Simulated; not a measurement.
Magnetic orders of Mn$_{2}$As

Computed with DFT PBE, scalar-relativistic, plane waves, PAW.

```
Mn As
1.0
     3.76900    0.00000    0.00000
     0.00000    3.76900    0.00000
     0.00000    0.00000    6.27800
Mn As
4 2
Direct
  0.00000 0.00000 0.00000
  0.50000 0.50000 0.00000
  0.50000 0.00000 0.67000
  0.00000 0.50000 0.33000
  0.50000 0.00000 0.26500
  0.00000 0.50000 0.73500
```

```json
{
 "plane-wave cutoff": "420 eV",
 "Γ-centred k-mesh": "10×10×6",
 "occupation rule": "Gaussian smearing, 0.1 eV",
 "list of starting moments (μB, in atom order)": "4 4 4 4 0 0",
 "check for lower electronic states after the SCF": "off"
}
```

Each order was relaxed in cell and atoms. Signs run over the atoms with starting moments. Site moments are spin moments in atom-centred spheres that scale with the neighbour distance. The states are those that the runs reached from these starts; a lower one can exist.

Task: Starts tried: no spin; ferromagnetic; antiferromagnetic in the cell, signs ++--. Which state comes out lowest, and what are the moments?

Result: The lowest state is ferrimagnetic, reached from the start “antiferromagnetic in the cell, signs ++--”, with site moments (μB) Mn +1.94 (×2), Mn -3.18 (×2).

```
                                    start ends energy above lowest (meV/atom) site moments (μB) gap on mesh (eV) volume (Å³/atom)
                                  no spin non-magnetic                             176                               none over 0.05             metal             12.43
                            ferromagnetic ferromagnetic                            41.1  Mn +1.98 (×2), Mn +2.95 (×2), As -0.09 (×2) metal             13.69
antiferromagnetic in the cell, signs ++--  ferrimagnetic                            0.00                 Mn +1.94 (×2), Mn -3.18 (×2) metal             13.89
```

Cost: 3 runs of about 19 core-minutes in all, on Arm Neoverse V1 (shared hosts).